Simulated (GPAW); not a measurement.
# HfPbO3 (Pm-3m) in GPAW: a series of runs

One crystal, HfPbO3, is run at these levels: PBE; tasks: single point.

Program: GPAW 26.7.0. These are calculated values, not measurements. Logs are shortened: lines on timing, memory, paths and dates and some standing lists are left out, and cuts for length are marked. The log counts tension as positive stress, the text compression.

## Step 1: Starting point

Symmetry: Pm-3m, No. 221, cubic system. The conventional cell has a = 4.155 Å, b = 4.155 Å, c = 4.155 Å, α = 90.00°, β = 90.00°, γ = 90.00°. Pb (site symmetry m-3m) is surrounded by 12 O at 2.94 Å. Around Hf (site symmetry m-3m) lie 6 O at 2.08 Å. O (site symmetry 4/mmm) has 2 Hf at 2.08 Å as nearest neighbours.

The cell comes from a database or a generator and needn't be the stable form of this composition.

## Step 2: Single point, PBE

Input file run.py:

```python
from ase.dft.bandgap import bandgap
from ase.io import read, write
from ase.units import GPa
from gpaw import GPAW, PW

atoms = read('HfPbO3.xyz')

calc = GPAW(mode=PW(550),
            xc='PBE',
            kpts={'size': (5, 5, 5), 'gamma': True},
            occupations={'name': 'fermi-dirac', 'width': 0.05},
            nbands=38,
            maxiter=120,
            txt='gpaw.txt')
atoms.calc = calc
energy = atoms.get_potential_energy()
forces = atoms.get_forces()
stress = atoms.get_stress()
calc.write('gs.gpw')
write('result.traj', atoms)
print(f'Energy: {energy:.6f} eV')
print('Forces (eV/A):')
print(forces.round(4))
print('Stress (GPa):', (stress / GPa).round(3))
print('Fermi level:', round(calc.get_fermi_level(), 4), 'eV')
print(f'Gap: {bandgap(calc)[0]:.4f} eV, direct: {bandgap(calc, direct=True)[0]:.4f} eV')
```

Input file HfPbO3.xyz:

```xyz
5
Lattice="4.1554810000 0.0000000000 0.0000000000 0.0000000000 4.1554810000 0.0000000000 0.0000000000 0.0000000000 4.1554810000" Properties=species:S:1:pos:R:3 pbc="T T T"
Pb     0.0000000000      0.0000000000      0.0000000000
Hf     2.0777405000      2.0777405000      2.0777405000
O      2.0777405000      2.0777405000      0.0000000000
O      2.0777405000      0.0000000000      2.0777405000
O      0.0000000000      2.0777405000      2.0777405000
```

Potentials or basis: GPAW PAW data sets (gpaw-data 1.2.1), pw.

Started as:

```bash
> OMP_NUM_THREADS=1 python run.py
```

gpaw.txt:

```text
__  _  _
 | _ |_)|_||  |
 |__||  | ||/\| - 26.7.0

Input parameters:
  mode=PW(ecut=550.0),
  kpts=MonkhorstPack(size=(5, 5, 5), gamma=True),
  maxiter=120,
  nbands=38,
  occupations=Occupations(name='fermi-dirac', width=0.05),
  xc=XC(name='PBE')

Diagonalizing LCAO Hamiltonian
Converting LCAO to pw mode
    .---------.
   /|         |
  / |         |
 *  |         |
 |O |  Hf     |
 |  .---------.
 | /  O      /
 |/    O    /
 Pb--------*

Atoms  # Å, Bohr magnetons
|   | symbol |        x |        y |        z |    initial magnetic moments |
|---|--------|----------|----------|----------|-----------------------------|
| 0 |     Pb | 0.000000 | 0.000000 | 0.000000 | ( 0.0000,  0.0000,  0.0000) |
| 1 |     Hf | 2.077740 | 2.077740 | 2.077740 | ( 0.0000,  0.0000,  0.0000) |
| 2 |      O | 2.077740 | 2.077740 | 0.000000 | ( 0.0000,  0.0000,  0.0000) |
| 3 |      O | 2.077740 | 0.000000 | 2.077740 | ( 0.0000,  0.0000,  0.0000) |
| 4 |      O | 0.000000 | 2.077740 | 2.077740 | ( 0.0000,  0.0000,  0.0000) |

Unit cell  # Å
| periodic |        x |        y |        z |  lengths |    angles |
|----------|----------|----------|----------|----------|-----------|
|      yes | 4.155481 | 0.000000 | 0.000000 | 4.155481 | 90.000000 |
|      yes | 0.000000 | 4.155481 | 0.000000 | 4.155481 | 90.000000 |
|      yes | 0.000000 | 0.000000 | 4.155481 | 4.155481 | 90.000000 |

Number of symmetries: 48
Symmetry operations  # r_c * U_cc + t_c -> r_c
|    | kind |            matrix            |
|----|------|------------------------------|
|  0 |  E   |  1, 0, 0,  0, 1, 0,  0, 0, 1 |
|  1 |  σ   |  1, 0, 0,  0, 1, 0,  0, 0,-1 |
|  2 |  σ   |  1, 0, 0,  0, 0, 1,  0, 1, 0 |
|  3 |  C4  |  1, 0, 0,  0, 0, 1,  0,-1, 0 |
|  4 |  C4  |  1, 0, 0,  0, 0,-1,  0, 1, 0 |
|  5 |  σ   |  1, 0, 0,  0, 0,-1,  0,-1, 0 |
|  6 |  σ   |  1, 0, 0,  0,-1, 0,  0, 0, 1 |
|  7 |  C2  |  1, 0, 0,  0,-1, 0,  0, 0,-1 |
|  8 |  σ   |  0, 1, 0,  1, 0, 0,  0, 0, 1 |
|  9 |  C2  |  0, 1, 0,  1, 0, 0,  0, 0,-1 |
| 10 |  C3  |  0, 1, 0,  0, 0, 1,  1, 0, 0 |
| 11 |  S6  |  0, 1, 0,  0, 0, 1, -1, 0, 0 |
| 12 |  S6  |  0, 1, 0,  0, 0,-1,  1, 0, 0 |
| 13 |  C3  |  0, 1, 0,  0, 0,-1, -1, 0, 0 |
| 14 |  C4  |  0, 1, 0, -1, 0, 0,  0, 0, 1 |
| 15 |  S4  |  0, 1, 0, -1, 0, 0,  0, 0,-1 |
| 16 |  C3  |  0, 0, 1,  1, 0, 0,  0, 1, 0 |
| 17 |  S6  |  0, 0, 1,  1, 0, 0,  0,-1, 0 |
| 18 |  σ   |  0, 0, 1,  0, 1, 0,  1, 0, 0 |
| 19 |  C4  |  0, 0, 1,  0, 1, 0, -1, 0, 0 |
| 20 |  C2  |  0, 0, 1,  0,-1, 0,  1, 0, 0 |
| 21 |  S4  |  0, 0, 1,  0,-1, 0, -1, 0, 0 |
| 22 |  S6  |  0, 0, 1, -1, 0, 0,  0, 1, 0 |
| 23 |  C3  |  0, 0, 1, -1, 0, 0,  0,-1, 0 |
| 24 |  S6  |  0, 0,-1,  1, 0, 0,  0, 1, 0 |
| 25 |  C3  |  0, 0,-1,  1, 0, 0,  0,-1, 0 |
| 26 |  C4  |  0, 0,-1,  0, 1, 0,  1, 0, 0 |
| 27 |  σ   |  0, 0,-1,  0, 1, 0, -1, 0, 0 |
| 28 |  S4  |  0, 0,-1,  0,-1, 0,  1, 0, 0 |
| 29 |  C2  |  0, 0,-1,  0,-1, 0, -1, 0, 0 |
| 30 |  C3  |  0, 0,-1, -1, 0, 0,  0, 1, 0 |
| 31 |  S6  |  0, 0,-1, -1, 0, 0,  0,-1, 0 |
| 32 |  C4  |  0,-1, 0,  1, 0, 0,  0, 0, 1 |
| 33 |  S4  |  0,-1, 0,  1, 0, 0,  0, 0,-1 |
| 34 |  S6  |  0,-1, 0,  0, 0, 1,  1, 0, 0 |
| 35 |  C3  |  0,-1, 0,  0, 0, 1, -1, 0, 0 |
| 36 |  C3  |  0,-1, 0,  0, 0,-1,  1, 0, 0 |
| 37 |  S6  |  0,-1, 0,  0, 0,-1, -1, 0, 0 |
| 38 |  σ   |  0,-1, 0, -1, 0, 0,  0, 0, 1 |
[... 99 lines left out ...]
    |   6p |  0.000 |      -1.401 |    1.307 |
    |   5d |  2.000 |      -2.699 |    1.334 |
    |    d |        |      24.513 |    1.334 |

    Using partial waves for Hf as LCAO basis

  O:
    name:    Oxygen
    Z:       8.0
    valence: 6
    core:    2
    charge:  0.0  # [|e|]
    compensation charges:
      type: gauss
      rc: 0.21  # [Å]
      lmax: 2
    cutoffs:
      filter: 1.17  # [Å]
      core: 0.83  # [Å]
    projectors
    | kind |    occ | energy [eV] | rcut [Å] |
    |------|--------|-------------|----------|
    |   2s |  2.000 |     -23.961 |    0.688 |
    |   2p |  4.000 |      -9.029 |    0.598 |
    |    s |        |       3.251 |    0.688 |
    |    p |        |      18.182 |    0.598 |
    |    d |        |       0.000 |    0.619 |

    Using partial waves for O as LCAO basis

Reference energy: -983283.135543  # eV

eigensolver:
  PPCG
  Converge bands: occupied
  niter=2

density mixing:
  MSR1-Mixer
  Pratt-step length: 0.05
  Maximum mixing coefficient: 0.75
  Old densities: 10
  SVD Regularization: 0.005
  Good broyden scale: 1.0
  Trust region scale: 1.0
  Backstep threshold: 4.0
  History deletion threshold: 6.0
  Fourier metric: weight=20.0, sigma=0.015

occupation numbers:
  Fermi-Dirac:
    width: 0.0500  # eV

poisson solver:
  ecut: 4400.0  # eV

xc functional:
  name: PBE with 2 nearest neighbor stencil

convergence criteria:
- Maximum [total energy] change in last 3 cyles: 0.0005 eV / valence electron
- Maximum integral of absolute [dens]ity change: 0.0001 electrons / valence electron
- Maximum integral of absolute [eigenst]ate change: 4e-08 eV^2 / valence electron
maximum number of iterations: 120

SCF iterations
|iter     | |      energy | eigst |  dens |
|---------|-|-------------|-------|-------|
|iter:   1| |  -45.100417 | -0.04 |       |
|iter:   2| |  -43.273537 | -1.47 | -0.86 |
|iter:   3| |  -38.787620 | -0.84 | -0.92 |
|iter:   4| |  -38.741341 | -2.64 | -1.49 |
|iter:   5| |  -38.734198 | -3.11 | -1.73 |
|iter:   6| |  -38.734743c| -4.80 | -2.60 |
|iter:   7| |  -38.734886c| -5.44 | -3.03 |
|iter:   8| |  -38.734886c| -7.12 | -3.99 |
|iter:   9| |  -38.734887c| -8.06c| -4.45c|

Converged in 9 steps
Energy contributions relative to reference atoms: (reference = -983283.135543)

Energy contributions:
  Kinetic:          47.196511
  Coulomb:         -51.331789
  Zero:              0.092808
  External:          0.000000
  Xc:              -34.692417
  Entropy:          -0.000000
  Spinorbit:         0.000000
  ----------------------------
  Free energy:     -38.734887
  Extrapolated:    -38.734887

dipole moment: (-29.224173, -29.224173, -29.224173)  # |e|*Ang

Fermi level: 7.482
Eigenvalues  # (at kpt = [0.000, 0.000, 0.000])
| band index |      eig [eV] | occ [0-2] |
|------------|---------------|-----------|
|          0 |       -53.648 |     2.000 |
|        ... |               |           |
|         14 |         3.526 |     2.000 |
|         15 |         3.526 |     2.000 |
|         16 |         5.230 |     2.000 |
|         17 |         5.230 |     2.000 |
|         18 |         5.230 |     2.000 |
|         19 |         5.733 |     2.000 |
[... 8 lines left out ...]
|         28 |        14.530 |     0.000 |
|         29 |        14.530 |     0.000 |
|        ... |               |           |
|         37 |        24.141 |     0.000 |

Gap: 2.913 eV
Transition (v -> c):
  (s=0, k=9, n=21, [0.40, 0.40, 0.40]) -> (s=0, k=4, n=22, [0.40, 0.00, 0.00])
Direct/indirect transitions are different
Direct gap: 3.102 eV
Transition at: (s=0, k=4, n=21, [0.40, 0.00, 0.00])

Forces  # eV/Ang
|        x |       y |        z |
|----------|---------|----------|
|  0.00000 | 0.00000 | -0.00000 |  # Pb   0
|  0.00000 | 0.00000 |  0.00000 |  # Hf   1
|  0.00000 | 0.00000 |  0.00000 |  # O    2
| -0.00000 | 0.00000 |  0.00000 |  # O    3
| -0.00000 | 0.00000 | -0.00000 |  # O    4

Stress tensor  # eV/Ang^3
|        x |        y |        z |
|----------|----------|----------|
| 0.037005 | 0.000000 | 0.000000 |
| 0.000000 | 0.037005 | 0.000000 |
| 0.000000 | 0.000000 | 0.037005 |

# Writing to gs.gpw (mode='')
```

Wall time 15 s (1 thread of Arm Neoverse V2, shared host); peak memory 0.18 GiB.

The run converged, but some of its settings lie outside the range that counts as converged, so its numbers aren't taken as properties of the crystal.

Results:

```yaml
Free_energy: -38.7349 eV
Pressure: -5.9 GPa
Band_gap_on_the_k_mesh: 2.91 eV, indirect (least direct gap 3.10 eV)
```

Caveat: the cutoff is short for stress and forces, so pressures can be off by a GPa or more; spin-orbit coupling is left out, which as a rule narrows the gap of such compounds by several tenths of an eV; an odd mesh through Γ misses points on the zone boundary, where band edges often lie.

## Step 3: Single point, PBE

run.py, as its differences from that of step 2:

```diff
@@ -1,3 +1,4 @@
+from ase import Atoms
 from ase.dft.bandgap import bandgap
-from ase.io import read, write
+from ase.io import write
 from ase.units import GPa
@@ -5,5 +6,14 @@
 
-atoms = read('HfPbO3.xyz')
+atoms = Atoms(['Pb', 'Hf', 'O', 'O', 'O'],
+              cell=[[4.155481, 0.0, 0.0],
+                    [0.0, 4.155481, 0.0],
+                    [0.0, 0.0, 4.155481]],
+              scaled_positions=[[0.0, 0.0, 0.0],
+                                [0.5, 0.5, 0.5],
+                                [0.5, 0.5, 0.0],
+                                [0.5, 0.0, 0.5],
+                                [0.0, 0.5, 0.5]],
+              pbc=True)
 
-calc = GPAW(mode=PW(550),
+calc = GPAW(mode=PW(600),
             xc='PBE',
```

Potentials or basis: GPAW PAW data sets (gpaw-data 1.2.1), pw.

Started as:

```bash
> OMP_NUM_THREADS=1 python run.py
```

gpaw.txt:

```text
__  _  _
 | _ |_)|_||  |
 |__||  | ||/\| - 26.7.0

Input parameters:
  mode=PW(ecut=600.0),
  kpts=MonkhorstPack(size=(5, 5, 5), gamma=True),
  maxiter=120,
  nbands=38,
  occupations=Occupations(name='fermi-dirac', width=0.05),
  xc=XC(name='PBE')

Diagonalizing LCAO Hamiltonian
Converting LCAO to pw mode
    .---------.
   /|         |
  / |         |
 *  |         |
 |O |  Hf     |
 |  .---------.
 | /  O      /
 |/    O    /
 Pb--------*

Atoms  # Å, Bohr magnetons
|   | symbol |        x |        y |        z |    initial magnetic moments |
|---|--------|----------|----------|----------|-----------------------------|
| 0 |     Pb | 0.000000 | 0.000000 | 0.000000 | ( 0.0000,  0.0000,  0.0000) |
| 1 |     Hf | 2.077740 | 2.077740 | 2.077740 | ( 0.0000,  0.0000,  0.0000) |
| 2 |      O | 2.077740 | 2.077740 | 0.000000 | ( 0.0000,  0.0000,  0.0000) |
| 3 |      O | 2.077740 | 0.000000 | 2.077740 | ( 0.0000,  0.0000,  0.0000) |
| 4 |      O | 0.000000 | 2.077740 | 2.077740 | ( 0.0000,  0.0000,  0.0000) |

Unit cell  # Å
| periodic |        x |        y |        z |  lengths |    angles |
|----------|----------|----------|----------|----------|-----------|
|      yes | 4.155481 | 0.000000 | 0.000000 | 4.155481 | 90.000000 |
|      yes | 0.000000 | 4.155481 | 0.000000 | 4.155481 | 90.000000 |
|      yes | 0.000000 | 0.000000 | 4.155481 | 4.155481 | 90.000000 |

Number of symmetries: 48
Symmetry operations  # r_c * U_cc + t_c -> r_c
|    | kind |            matrix            |
|----|------|------------------------------|
|  0 |  E   |  1, 0, 0,  0, 1, 0,  0, 0, 1 |
|  1 |  σ   |  1, 0, 0,  0, 1, 0,  0, 0,-1 |
|  2 |  σ   |  1, 0, 0,  0, 0, 1,  0, 1, 0 |
[... 205 lines left out ...]
|iter:   3| |  -39.110496 | -0.83 | -0.92 |
|iter:   4| |  -39.066782 | -2.65 | -1.49 |
|iter:   5| |  -39.060785 | -3.10 | -1.72 |
|iter:   6| |  -39.061330c| -4.80 | -2.60 |
|iter:   7| |  -39.061468c| -5.45 | -3.02 |
|iter:   8| |  -39.061469c| -7.14 | -4.00c|
|iter:   9| |  -39.061469c| -8.08c| -4.46c|

Converged in 9 steps
Energy contributions relative to reference atoms: (reference = -983283.135543)

Energy contributions:
  Kinetic:          49.401656
  Coulomb:         -53.894722
  Zero:              0.237140
  External:          0.000000
  Xc:              -34.805543
  Entropy:          -0.000000
  Spinorbit:         0.000000
  ----------------------------
  Free energy:     -39.061469
  Extrapolated:    -39.061469

dipole moment: (-29.215133, -29.215133, -29.215133)  # |e|*Ang

Fermi level: 7.482
Eigenvalues  # (at kpt = [0.000, 0.000, 0.000])
| band index |      eig [eV] | occ [0-2] |
|------------|---------------|-----------|
|          0 |       -53.650 |     2.000 |
|        ... |               |           |
|         14 |         3.524 |     2.000 |
|         15 |         3.524 |     2.000 |
|         16 |         5.232 |     2.000 |
|         17 |         5.232 |     2.000 |
|         18 |         5.232 |     2.000 |
|         19 |         5.735 |     2.000 |
[... 8 lines left out ...]
|         28 |        14.533 |     0.000 |
|         29 |        14.533 |     0.000 |
|        ... |               |           |
|         37 |        24.137 |     0.000 |

Gap: 2.916 eV
Transition (v -> c):
  (s=0, k=9, n=21, [0.40, 0.40, 0.40]) -> (s=0, k=4, n=22, [0.40, 0.00, 0.00])
Direct/indirect transitions are different
Direct gap: 3.105 eV
Transition at: (s=0, k=4, n=21, [0.40, 0.00, 0.00])

Forces  # eV/Ang
|        x |        y |        z |
|----------|----------|----------|
| -0.00000 | -0.00000 | -0.00000 |  # Pb   0
|  0.00000 |  0.00000 |  0.00000 |  # Hf   1
| -0.00000 | -0.00000 | -0.00000 |  # O    2
| -0.00000 | -0.00000 | -0.00000 |  # O    3
| -0.00000 | -0.00000 | -0.00000 |  # O    4

Stress tensor  # eV/Ang^3
|         x |         y |        z |
|-----------|-----------|----------|
|  0.013365 | -0.000000 | 0.000000 |
| -0.000000 |  0.013365 | 0.000000 |
|  0.000000 |  0.000000 | 0.013365 |

# Writing to gs.gpw (mode='')
```

Wall time 19 s (1 thread of Arm Neoverse V1, shared host); peak memory 0.18 GiB.

Results:

```yaml
Free_energy: -39.0615 eV
Pressure: -2.1 GPa
Band_gap_on_the_k_mesh: 2.92 eV, indirect (least direct gap 3.11 eV)
```

Caveat: the cutoff is short for stress and forces, so pressures can be off by a GPa or more; spin-orbit coupling is left out, which as a rule narrows the gap of such compounds by several tenths of an eV; an odd mesh through Γ misses points on the zone boundary, where band edges often lie. A hybrid or GW would open this gap; PBE tends to underestimate it.
